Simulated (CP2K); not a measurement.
YCu:

```
Y Cu
1.0
     3.45812    0.00000    0.00000
     0.00000    3.45812    0.00000
     0.00000    0.00000    3.45812
Y Cu
1 1
Cartesian
  0.0000 0.0000 0.0000
  1.7291 1.7291 1.7291
```

The cell comes from a database or a generator and needn't be the stable form of this composition.

Base run:

| Item | Value |
| --- | --- |
| Program | CP2K 2026.2 |
| Functional | BEEF-vdW |
| Potentials or basis | POTENTIAL_UZH Y GTH-PBE-q11, Cu GTH-PBE-q11; TZVP-MOLOPT-PBE-GTH basis |
| Density cutoff | 9184 eV |
| k mesh | 8 × 8 × 8 |
| Occupations | fermi-dirac, width 0.05 eV |
| Spin | no spin polarisation |

Its results: band gap on the k mesh none (metal or under the smearing width); pressure 3.1 GPa.

Problem. After a change of settings the same cell gave: band gap on the k mesh none (metal or under the smearing width); pressure -0.2 GPa. Which change was it?
A. functional from BEEF-vdW to LDA
B. functional from BEEF-vdW to PBE
C. functional from BEEF-vdW to revPBE
D. functional from BEEF-vdW to rev-vdW-DF2

Solution. D.

Caveats: the potentials were made for another functional, which shifts forces and pressure; the basis of atomic orbitals isn't converged, which shifts pressures, moduli and gaps.

Time and hardware: 7 timed runs behind this (inputs of 2 atoms) needed 87 s to 4.5 min of wall time each (median 1.7 min), on one thread of Arm Neoverse V2. Of these: LDA band structure, 87 s; PBE single point, 1.7 min; rev-vdW-DF2 single point, 1.7 min; revPBE single point, 1.7 min; BEEF-vdW single point, 2 min. This isn't a like-for-like benchmark. The hosts were shared with other jobs.
